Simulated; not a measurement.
# Li2Si2O5: from the listed structure to its properties, part 4 of 4

This session takes Li2Si2O5 and sets out to find the equilibrium cell and compute bands, density of states and charges.

DFT PBE, scalar-relativistic, plane waves, PAW. The steps go on from the part before.

## Step 5: Electronic structure at the relaxed geometry

File input.yaml:

```yaml
crystal:
  lattice:
    - [2.9381417221, -7.3840980849, 0.0]
    - [2.9381417221, 7.3840980849, 0.0]
    - [0.0, 0.0, 4.8429788627]
  atoms:
    - { symbol: Li, position: [0.9054736526, 0.7903360684, 0.5030034477] }
    - { symbol: Li, position: [0.0945263474, 0.2096639316, 0.5030034477] }
    - { symbol: Li, position: [0.2096639316, 0.0945263474, 0.0030034477] }
    - { symbol: Li, position: [0.7903360684, 0.9054736526, 0.0030034477] }
    - { symbol: Si, position: [0.4922887025, 0.1964529519, 0.5082273255] }
    - { symbol: Si, position: [0.5077112975, 0.8035470481, 0.5082273255] }
    - { symbol: Si, position: [0.8035470481, 0.5077112975, 0.0082273255] }
    - { symbol: Si, position: [0.1964529519, 0.4922887025, 0.0082273255] }
    - { symbol: O, position: [0.2400763782, 0.0970365733, 0.601152194] }
    - { symbol: O, position: [0.7599236218, 0.9029634267, 0.601152194] }
    - { symbol: O, position: [0.9029634267, 0.7599236218, 0.101152194] }
    - { symbol: O, position: [0.0970365733, 0.2400763782, 0.101152194] }
    - { symbol: O, position: [0.7297245878, 0.4555057847, 0.6742063491] }
    - { symbol: O, position: [0.2702754122, 0.5444942153, 0.6742063491] }
    - { symbol: O, position: [0.5444942153, 0.2702754122, 0.1742063491] }
    - { symbol: O, position: [0.4555057847, 0.7297245878, 0.1742063491] }
    - { symbol: O, position: [0.5, 0.0, 0.5646613671] }
    - { symbol: O, position: [0.0, 0.5, 0.0646613671] }
basis:
  ecutwfc: 420
kpoints:
  mp_grid: { grid: [4, 4, 6] }
  band_path:
    path:
      - [[0.0, 0.0, 0.0], [-0.5, 0.5, 0.0], [-0.71041865, 0.28958135, 0.0]]
      - [[-0.28958135, -0.28958135, 0.0], [0.0, 0.0, 0.0], [0.0, 0.0, -0.5], [-0.28958135, -0.28958135, -0.5]]
      - [[-0.71041865, 0.28958135, -0.5], [-0.5, 0.5, -0.5], [-0.5, 0.5, 0.0]]
      - [[0.0, 0.0, 0.0], [-0.5, 0.0, 0.0], [-0.5, 0.0, -0.5], [0.0, 0.0, -0.5], [-0.5, 0.5, -0.5]]
    npoints: 10
hamiltonian:
  xc: pbe
scf:
  occupations: { method: gaussian, width: 0.02 }
  n_extra_bands: 45
output:
  forces: true
  stress: true
  eigenvalues: true
  populations: true
  dos: { projected: true, de: 0.02, nscf_kmesh: { grid: [6, 6, 9] } }
  bader: false
  write_density: true
  write_potential: true
  elf: true
  volumetric_format: npy
```

Started as:

```
$ dft run input.yaml --threads 8 --pin off --max-ram 22528MiB --backend cpu --events-out ev --progress --plain --runs-dir out
```

Log:

```text
Warning: RAYON_NUM_THREADS=8 ignored (pool sized by the plan → 8); use --threads N
scf.n_extra_bands = 45 over 44 filled bands (N_el = 88.0): the run solves 89 bands
Engine: dft, aarch64-unknown-linux-gnu
Pseudopotentials: kind: paw
Pseudopotential: Li, paw, valence charge 3, recommended cutoff 420 eV (normal), Li.paw
Pseudopotential: Si, paw, valence charge 4, recommended cutoff 420 eV (normal), Si.paw
Pseudopotential: O, paw, valence charge 6, recommended cutoff 420 eV (normal), O.paw
Functional definition: PBE
  parameter kappa = 0.804
  parameter beta = 0.06672455060314922
  exchange = pbe_x(kappa = kappa, mu = beta*pi^2/3)
  correlation = pbe_c(beta = beta)
Crystal: 18 atoms, lattice volume = 210.142 Å³
Basis set: ecut = 420 eV, 4097 PW (Γ), exchange–correlation on 108×108×72 points (8 copies of the dense FFT grid, shifted against one another)
Bands: 89, of which v1, the nominal top of the filled ones, is band 44 counted from 1 (43 counted from 0)
Symmetry: 4 space group operations
Space group: Ccc2 (ITA 37), of the structure as read, at distance tolerance 5.9e-5 Å
k-points: 28 of 96 (time reversal used)
Non-local potential: Li, projectors of the file, l = 0: 3, l = 1: 2, l = 2: 1
Non-local potential: Si, projectors of the file, l = 0: 2, l = 1: 2, l = 2: 2
Non-local potential: O, projectors of the file, l = 0: 2, l = 1: 2, l = 2: 1
PAW form: soft (Blöchl's): semilocal exchange-correlation on the pseudo side does not see the compensation charge
PAW one-centre angular grid: Li, 110 points (default); XC on 64 Gauss nodes
PAW one-centre angular grid: Si, 110 points (default); XC on 64 Gauss nodes
PAW one-centre angular grid: O, 110 points (default); XC on 64 Gauss nodes
Initial density: superposition of atomic densities (neutral atoms: chi_scale 0, normalization atom), corrected by the library's trained network
Initial wavefunctions: pseudopotential atomic-orbital guess
Functional: x = pbe(κ = 0.804, μ = 0.2195149727645171), c = pbe(β = 0.06672455060314922)
SCF iter   1: F=—  HF=-9058.885455 eV  |F-HF|=—  |Δ(HF+E_count)|=         —  Δρ=1.40e-3  dr2=3.77e-3  ethr=1.77e-3  ⟨swp⟩=6.0  Hψ=12242  notcnv=0  defer=507
preconditioner: auto → Resta (q_TF=auto, 2.360 Å⁻¹)  ε∞=2.3  [insulator: Δε(μ)=5.189 eV  Ē_g=19.763 eV  σ=0.020 eV  W_gap=1.00  n_scr=44 (ndim 8)  ℏωp=22.9 eV  f_vac=0.118  D(μ)=0.00/eV (n_scr^D=0)  ε∞_Penn≈2.3]
SCF iter   2: F=—  HF=-9058.889424 eV  |F-HF|=—  |Δ(HF+E_count)|=   3.97e-3  Δρ=9.04e-4  dr2=8.85e-4  ethr=4.28e-6  ⟨swp⟩=2.2  Hψ=3987  notcnv=0  defer=1094
SCF iter   3: F=—  HF=-9058.889971 eV  |F-HF|=—  |Δ(HF+E_count)|=   5.46e-4  Δρ=3.68e-4  dr2=1.97e-4  ethr=1.01e-6  ⟨swp⟩=2.0  Hψ=2260  notcnv=0  defer=1094
SCF iter   4: F=—  HF=-9058.890246 eV  |F-HF|=—  |Δ(HF+E_count)|=   2.75e-4  Δρ=1.14e-4  dr2=2.36e-5  ethr=2.23e-7  ⟨swp⟩=2.0  Hψ=2093  notcnv=0  defer=1094
SCF iter   5: F=—  HF=-9058.889952 eV  |F-HF|=—  |Δ(HF+E_count)|=   2.94e-4  Δρ=4.61e-5  dr2=4.38e-6  ethr=2.68e-8  ⟨swp⟩=2.0  Hψ=2630  notcnv=0  defer=1094
SCF iter   6: F=—  HF=-9058.889954 eV  |F-HF|=—  |Δ(HF+E_count)|=   1.61e-6  Δρ=3.57e-5  dr2=2.15e-6  ethr=4.98e-9  ⟨swp⟩=2.0  Hψ=2518  notcnv=0  defer=1094
SCF iter   7: F=-9058.889953 eV  HF=-9058.889953 eV  |F-HF|=6.68e-9  |Δ(HF+E_count)|=   3.50e-7  Δρ=5.24e-6  dr2=5.68e-8  ethr=1.14e-10  ⟨swp⟩=17.5  Hψ=21809  notcnv=0
SCF 1 converged in 7 iterations: F = -9058.889953 eV  dr2 = 5.68e-8
NSCF: frozen V_eff on 114 k-points
NSCF: frozen V_eff on 65 k-points
SCF converged after 7 iterations
Free energy (F): -9058.889953 eV
Harris-Foulkes:  -9058.889953 eV  (|F-HF|=6.68e-9)
Internal energy: -9058.889953 eV  (E = F + TS)
E sigma→0 (E₀):  -9058.889953 eV
Fermi energy:    5.071135 eV
--- Per-component energies (eV) ---
  E_band       = -637.668641
  E_kinetic    = 2049.518963
  E_local      = -5263.208556  (includes V_loc(G=0)·N_el)
  E_nonlocal   = 443.494957
  E_hartree    = 1878.733393
  E_xc         = -1012.172675
  E_vxc        = -1197.922200  (∫ρ·V_xc dr)
  E_paw        = -3723.901506  (= ΣΔE_a)
  E_vpaw       = -427.054648  (= ΣTr[D̂ρ^β])
  E_aug_tail   = 0.025611  (compensation charges beyond the density's cutoff)
  E_ewald      = -3431.380141
  E_smearing   = -0.000000  (= −TS)
  E_closure    = -0.000000  (closes the sum)
  Σ components = -9058.889953   (vs F -9058.889953, Δ=0.00e0)
--- Forces (eV/Å), atoms counted from 1 ---
  atom   1  Li    -0.00001007     0.00006905     0.00084685
  atom   2  Li     0.00001007    -0.00006905     0.00084685
  atom   3  Li     0.00001007     0.00006905     0.00084685
  atom   4  Li    -0.00001007    -0.00006905     0.00084685
  atom   5  Si    -0.00052563     0.00069802    -0.00226017
  atom   6  Si     0.00052563    -0.00069802    -0.00226017
  atom   7  Si     0.00052563     0.00069802    -0.00226017
  atom   8  Si    -0.00052563    -0.00069802    -0.00226017
  atom   9  O      0.00016845    -0.00054728    -0.00106796
  atom  10  O     -0.00016845     0.00054728    -0.00106796
  atom  11  O     -0.00016845    -0.00054728    -0.00106796
  atom  12  O      0.00016845     0.00054728    -0.00106796
  atom  13  O     -0.00047846    -0.00024717     0.00089528
  atom  14  O      0.00047846     0.00024717     0.00089528
  atom  15  O      0.00047846    -0.00024717     0.00089528
  atom  16  O     -0.00047846     0.00024717     0.00089528
  atom  17  O      0.00000000     0.00000000     0.00319210
  atom  18  O      0.00000000     0.00000000     0.00319210
  max |Σ_I F_I| component: 4.02e-5 eV/Å
--- Stress (GPa, compression-positive) ---
        0.008285       0.000000      -0.000000
        0.000000       0.010428       0.000000
       -0.000000       0.000000       0.026405
  P = ⅓ Tr σ = 0.0150 GPa (0.150 kbar)
--- Band table (eV; the first three rows and the last of 28) ---
  k-point 0: bands = ["-39.5394", "-39.5176", "-39.4977", "-39.4963", "-16.8944", "-16.4689", "-15.6842", "-15.2103", "-15.1904", "-15.1329", "-13.8421", "-13.7753", "-13.6892", "-13.6611", "-6.0446", "-5.0761", "-4.5736", "-3.2954", "-3.0835", "-2.9786", "-1.7207", "-1.5195", "-1.1296", "-1.0678", "-0.7675", "-0.2527", "-0.2267", "-0.1846", "-0.0759", "0.2777", "0.5674", "0.6651", "0.7232", "0.9207", "1.1511", "1.1946", "1.6180", "1.6347", "1.6985", "1.7517", "2.0671", "2.0932", "2.1338", "2.3700", "7.6761", "10.3278", "11.2886", "11.3424", "11.4011", "11.7031", "11.9358", "12.1532", "12.2702", "12.5042", "12.5114", "12.7463", "12.8840", "13.4528", "14.0195", "14.0619", "14.1346", "14.4129", "15.1329", "15.1772", "15.2575", "15.5027", "15.6258", "15.7013", "15.9232", "16.4558", "16.8736", "16.8897", "17.1587", "17.2947", "17.4922", "18.0495", "18.2317", "18.2498", "19.0333", "19.2130", "19.4997", "19.5617", "19.6678", "19.7403", "19.9469", "20.7873", "20.9363", "21.4544", "21.6579"]
  k-point 1: bands = ["-39.5379", "-39.5191", "-39.4976", "-39.4963", "-16.8249", "-16.3972", "-15.7805", "-15.2962", "-15.2031", "-15.1364", "-13.8248", "-13.7709", "-13.6962", "-13.6711", "-5.9452", "-4.9221", "-4.6817", "-3.2460", "-3.2004", "-2.9635", "-1.6844", "-1.3941", "-1.0871", "-1.0746", "-0.7793", "-0.3580", "-0.2958", "-0.1457", "-0.0788", "0.2563", "0.6546", "0.6657", "0.6921", "0.8595", "1.0813", "1.1701", "1.5874", "1.6259", "1.6862", "1.7413", "2.0626", "2.0815", "2.1966", "2.3936", "8.0011", "10.3369", "11.1838", "11.2947", "11.3500", "11.5379", "11.8982", "11.9255", "11.9415", "12.5030", "12.6762", "12.9263", "12.9406", "13.4793", "13.7854", "14.0336", "14.2700", "14.5179", "14.9595", "15.0017", "15.1635", "15.4243", "15.7258", "15.7721", "15.9264", "16.5789", "16.6553", "17.0520", "17.3803", "17.4558", "17.5172", "17.8355", "18.0066", "18.1012", "19.3419", "19.3829", "19.4489", "19.5290", "19.7480", "19.8567", "20.0832", "21.0747", "21.0820", "21.5076", "21.6614"]
  k-point 2: bands = ["-39.5339", "-39.5230", "-39.4973", "-39.4966", "-16.6285", "-16.1938", "-16.0294", "-15.5646", "-15.1854", "-15.1471", "-13.7847", "-13.7577", "-13.7145", "-13.6989", "-5.6822", "-4.9650", "-4.5327", "-3.6141", "-3.0049", "-2.9190", "-1.5163", "-1.1651", "-1.0118", "-0.9747", "-0.7790", "-0.4791", "-0.4452", "-0.2732", "-0.1951", "-0.0796", "0.7037", "0.7189", "0.7296", "0.9015", "1.0088", "1.0924", "1.5066", "1.6321", "1.6685", "1.6762", "2.1010", "2.1244", "2.3335", "2.4366", "8.8044", "10.4981", "10.7097", "11.1081", "11.1566", "11.2051", "11.5651", "11.6239", "11.7898", "12.0954", "12.9007", "12.9084", "13.5274", "13.6018", "13.8274", "14.1669", "14.3335", "14.6550", "14.8428", "14.8501", "14.9463", "15.1247", "15.7195", "15.7425", "15.9688", "16.4138", "16.8528", "16.9125", "17.2157", "17.3041", "17.4697", "17.4959", "18.2844", "18.8420", "19.3155", "19.3781", "19.5245", "19.6492", "20.3319", "20.3520", "20.4008", "21.1015", "21.3517", "21.4852", "21.6532"]
  k-point 27: bands = ["-39.5285", "-39.5285", "-39.4970", "-39.4970", "-16.3322", "-16.3322", "-15.9093", "-15.9093", "-15.1618", "-15.1618", "-13.8144", "-13.8144", "-13.6566", "-13.6566", "-5.3881", "-5.3881", "-3.9912", "-3.9912", "-2.9177", "-2.9177", "-1.1179", "-1.1179", "-1.0825", "-1.0825", "-0.6312", "-0.6312", "-0.3962", "-0.3962", "0.1595", "0.1595", "0.1880", "0.1880", "0.6985", "0.6985", "1.1324", "1.1324", "1.4991", "1.4991", "1.6937", "1.6937", "2.3227", "2.3227", "2.3366", "2.3366", "10.0499", "10.0499", "10.4652", "10.4652", "11.4137", "11.4137", "11.4776", "11.4776", "11.8288", "11.8288", "12.7303", "12.7303", "13.3706", "13.3706", "13.7594", "13.7594", "14.8625", "14.8625", "14.9476", "14.9476", "15.2437", "15.2437", "15.4723", "15.4723", "16.4388", "16.4388", "16.5365", "16.5365", "17.2600", "17.2600", "17.7305", "17.7305", "18.7179", "18.7179", "19.0818", "19.0818", "19.8641", "19.8641", "19.9685", "19.9685", "20.8096", "20.8096", "21.1903", "21.1903", "22.1501"]
--- Löwdin populations: 18 sites ---
  site symbol       q [e]
     0     Li      2.2149
     1     Li      2.2149
     2     Li      2.2149
     3     Li      2.2149
     4     Si      2.3100
     5     Si      2.3100
     6     Si      2.3100
     7     Si      2.3100
     8      O      6.9915
     9      O      6.9915
    10      O      6.9915
    11      O      6.9915
    12      O      6.8179
    13      O      6.8179
    14      O      6.8179
    15      O      6.8179
    16      O      6.7950
    17      O      6.7950
  spilling = 0.012191 (of n_electrons = 88.000000)
```

Run time: 54 s. Hardware: 8 threads of Arm Neoverse V1, shared host; peak memory 1.9 GiB.

By site:

| atom | Löwdin electrons |
| --- | --- |
| Li1 | 2.21 |
| Li2 | 2.21 |
| Li3 | 2.21 |
| Li4 | 2.21 |
| Si5 | 2.31 |
| Si6 | 2.31 |
| Si7 | 2.31 |
| Si8 | 2.31 |
| O9 | 6.99 |
| O10 | 6.99 |
| O11 | 6.99 |
| O12 | 6.99 |
| O13 | 6.82 |
| O14 | 6.82 |
| O15 | 6.82 |
| O16 | 6.82 |
| O17 | 6.79 |
| O18 | 6.79 |

The Löwdin counts miss 1.07 of the 88 electrons, which the atomic orbitals do not span, so they are no charges.

From bands.tsv, the levels nearest the gap at the path's corners, in eV from the valence-band top:

```tsv
point	band 41	band 42	band 43	band 44	band 45	band 46	band 47	band 48
Γ	-0.40	-0.38	-0.34	-0.10	5.21	7.86	8.82	8.87
Y	-0.46	-0.45	-0.23	-0.04	5.97	6.59	8.52	9.10
C0	-0.51	-0.33	-0.14	0.00	6.80	6.85	7.93	8.69
Σ0	-0.51	-0.33	-0.14	0.00	6.80	6.85	7.93	8.69
Γ	-0.40	-0.38	-0.34	-0.10	5.21	7.86	8.82	8.87
Z	-0.33	-0.33	-0.04	-0.04	7.32	7.32	8.33	8.33
A0	-0.34	-0.34	-0.17	-0.17	7.74	7.74	8.36	8.36
E0	-0.34	-0.34	-0.17	-0.17	7.74	7.74	8.36	8.36
T	-0.15	-0.15	-0.13	-0.13	7.58	7.58	7.99	7.99
Y	-0.46	-0.45	-0.23	-0.04	5.97	6.59	8.52	9.10
Γ	-0.40	-0.38	-0.34	-0.10	5.21	7.86	8.82	8.87
S	-0.50	-0.32	-0.11	-0.04	6.60	7.11	8.23	8.30
R	-0.42	-0.35	-0.27	-0.08	7.64	7.95	8.10	8.46
Z	-0.33	-0.33	-0.04	-0.04	7.32	7.32	8.33	8.33
T	-0.15	-0.15	-0.13	-0.13	7.58	7.58	7.99	7.99
```

Highest filled and lowest empty level along the path:

```
distance (1/Å)  highest filled (eV)  lowest empty (eV)
          0.00                -0.10               5.21
          0.17                -0.14               5.39
          0.34                -0.06               5.83
          0.52                -0.04               6.01
          0.70                -0.01               6.31
          0.88                 0.00               6.80
          1.06                -0.02               6.23
          1.31                -0.07               5.43
          1.56                -0.10               5.24
          1.82                -0.05               5.89
          2.08                -0.03               7.02
          2.33                -0.05               7.43
          2.58                -0.11               7.71
          2.76                -0.17               7.74
          2.94                -0.17               7.63
          3.12                -0.14               7.58
          3.34                -0.12               7.14
          3.60                -0.07               6.32
          3.86                -0.04               5.97
          4.03                -0.08               5.40
          4.26                -0.05               6.11
          4.50                -0.05               6.62
          4.76                -0.10               6.96
          5.02                -0.08               7.57
          5.26                -0.07               7.56
          5.49                -0.04               7.39
          5.70                -0.04               7.33
          5.87                -0.06               7.43
          6.04                -0.12               7.57
```

States per cell in windows of 1 eV, from dos.tsv and pdos.tsv (zero at the valence-band top):

```
from  to  total  Si 3p  O 2s   O 2p
  -7  -6   3.06   0.40  0.14   2.20
  -6  -5   4.68   0.97  0.03   3.59
  -5  -4   1.30   0.15  0.06   1.03
  -4  -3   8.84   0.87  0.38   7.17
  -3  -2  11.74   0.53  0.32  10.39
  -2  -1  11.74   0.29  0.10  11.00
  -1   0  14.29   0.26  0.07  13.61
   0   1   0.09   0.00  0.00   0.08
   1   2   0.00   0.00  0.00   0.00
   2   3   0.00   0.00  0.00   0.00
   3   4   0.00   0.00  0.00   0.00
   4   5   0.00   0.00  0.00   0.00
   5   6   0.34   0.02  0.09   0.02
   6   7   1.24   0.13  0.26   0.13
   7   8   2.51   0.50  0.42   0.28
   8   9   7.30   3.06  0.78   0.80
   9  10   8.48   3.65  0.66   0.94
```

Below -7 eV lie 32 or so more states.

The maps below are laid out on this run's own conventional cell (a, b, c = 5.876, 14.768, 4.843 Å).

Density in a lattice plane of the grid's cell (edges 14.77 and 4.84 Å, at 0.152 of the third edge), which holds Li and Si and O.

Ten even steps from '0' (0.01 e/Å³) to '9' (5.53 e/Å³):
```
000000004810000000100184
000000001100000000000000
024100210000000000000049
048100100000001840000000
000000000000000110000000
095000000000000001200142
```
Columns run along the first of these edges and rows up along the second, over one cell in 24 and 6 even steps from the bottom left corner. Atoms in the plane (fractional): Li at (0.94, 0.50), Li at (0.06, 1.00), Si at (0.35, 0.49), Si at (0.65, 0.99), O at (0.07, 0.40), O at (0.93, 0.90).

ELF in the same plane.

Ten even steps from ' ' (0.00) to '@' (1.00):
```
==            ++%%####    ==--::..++%%**..####%%
  ..::..  ..::..####::              ..    ::::..
..%%####..**%%##....====..  --****..        %%@@
==%%####..**%%++..::--==    ####%%++            
  ..::::    ..              ::####..::..  ......
..@@%%        ..****--  ..====....##%%**..####%%
```
Columns run along the first of these edges and rows up along the second, over one cell in 24 and 6 even steps from the bottom left corner. Atoms in the plane (fractional): Li at (0.94, 0.50), Li at (0.06, 1.00), Si at (0.35, 0.49), Si at (0.65, 0.99), O at (0.07, 0.40), O at (0.93, 0.90).

Both are smooth fields of the valence electrons: close to the nuclei they are not physical.

The highest ELF values outside the cores: 0.87 in the shell around O, 0.7 Å from O; 0.86 on the O–Li line, 0.7 Å from O; 0.86 on the O–Si line, 0.8 Å from O.

## Step 6: What came out

This closing draws on all 4 parts. Changes of volume or cell count from the first structure of part 1.

| quantity | value |
| --- | --- |
| relaxed cell (conventional) | a = 5.876 Å, b = 14.768 Å, c = 4.843 Å, α = 90.00°, β = 90.00°, γ = 90.00° |
| space group (0.01 Å) | Ccc2 (No. 37) |
| volume | 11.67 Å³/atom |
| formation energy (elements from runs with the same settings, not shown) | -2.62 eV/atom |
| gap | 5.21 eV, indirect on the path |

**Reading.** The relaxed volume is 4.0 % larger than at the start. PBE usually gives cells somewhat too large. It has a gap of 5.21 eV, with the valence top between Y and C0 and the conduction bottom at Γ on the path. Of the projected weight, the top eV of the valence band is O 2p (97 %), and the lowest eV of the conduction band Li 2s (42 %) and O 2s (26 %).

The gaps are Kohn-Sham values of a semilocal functional, not quasiparticle or optical gaps. Such gaps usually fall short of the measured ones.
